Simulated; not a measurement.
**CaRhO3 (Cmcm)**

Theory: DFT PBE, scalar-relativistic, plane waves, PAW.

Cutoff 420 eV; k points 12×12×6 on the computed 10-atom cell (Γ-centred); Gaussian smearing, width 0.10 eV; collinear spin from starting moments 0 0 0.52 0.52 0.17 0.17 0.12 0.12 0.12 0.12 μB.

The structure is relaxed at this level of theory with its symmetry kept. Whether it is the stable form of this composition wasn't checked.

```cif
data_structure
_symmetry_space_group_name_H-M 'Cmcm'
_symmetry_Int_Tables_number 63
_cell_length_a 3.1416
_cell_length_b 9.8762
_cell_length_c 7.3482
_cell_angle_alpha 90.000
_cell_angle_beta 90.000
_cell_angle_gamma 90.000
_cell_volume 227.99
loop_
_atom_site_label
_atom_site_type_symbol
_atom_site_symmetry_multiplicity
_atom_site_Wyckoff_symbol
_atom_site_fract_x
_atom_site_fract_y
_atom_site_fract_z
_atom_site_occupancy
Ca1 Ca 4 c 0.00000 0.25130 0.75000 1
Rh1 Rh 4 a 0.00000 0.00000 0.00000 1
O1 O 4 c 0.50000 0.42338 0.75000 1
O2 O 8 f 0.50000 0.12610 0.94800 1
```

```json
{
 "Space group": "Cmcm (No. 63)",
 "Volume per atom": "11.40 Å³",
 "Formation energy from the elements' standard states (uncorrected)": "-1.690 eV/atom",
 "Kohn–Sham band gap": "none (metal)",
 "Density of states at the Fermi level": "4.26 states/eV per cell",
 "Löwdin character within 0.5 eV of the Fermi level": "Rh 4d 50 %, O 2p 46 %",
 "Bader charges (e)": "Ca (2 in the cell) 1.56, Rh (2 in the cell) 1.46, O (2 in the cell) -0.99, O (4 in the cell) -1.01",
 "Total moment": "1.98 μB per cell",
 "Site moments (μB; atoms counted from 1 over the whole cell)": "Rh (atom 3) 0.47, Rh (atom 4) 0.47, O (atom 5) 0.15, O (atom 6) 0.15, O (atom 7) 0.11, O (atom 8) 0.11, O (atom 9) 0.11, O (atom 10) 0.11"
}
```

Only this magnetic start was tried.

Timing: 4 timed runs behind this needed 2.7 s to 5.6 min of wall time each, on 1 to 4 threads of Arm Neoverse V1 (where recorded). Launch command of the longest: `dft run input.yaml --threads 2 --pin off --max-ram 5120MiB --backend cpu --events-out ev --progress --plain --runs-dir out`. Some hosts were shared, and the program was a development build.
